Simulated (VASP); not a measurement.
Crystal: AlAs.

```
As Al
1.0
     0.00000    2.83040    2.83040
     2.83040    0.00000    2.83040
     2.83040    2.83040    0.00000
As Al
1 1
Direct
  0.75000 0.75000 0.75000
  0.00000 0.00000 0.00000
```

A sound run:

| Item | Value |
| --- | --- |
| Program | VASP 6.6.1 |
| Task | dielectric tensor |
| Functional | PBE |
| Potentials or basis | VASP PAW PBE potentials, release 64 (As, Al) |
| Cutoff | 800 eV |
| k mesh | 14 × 14 × 14 |
| Occupations | gaussian, width 0.01 eV |
| Spin | no spin polarisation |

It gives band gap on the k mesh 1.44 eV, indirect (least direct gap 2.06 eV).

Question: What do these careless settings give instead: cutoff 400 eV in place of 800 eV; k mesh 8 × 8 × 8 in place of 14 × 14 × 14?

Answer: Band gap on the k mesh 1.43 eV, indirect (least direct gap 2.06 eV). The run converged, but these numbers show the error of the settings and aren't properties of the crystal.

Of two timed runs behind this (inputs of 2 atoms), the shorter took 63 s of wall time and the longer 10 min, on one MPI rank of Intel Xeon 6975P-C (Granite Rapids). Launch command: `mpirun -np 1 vasp_std > vasp.out`. The hosts were shared with other jobs, which can slow a run.
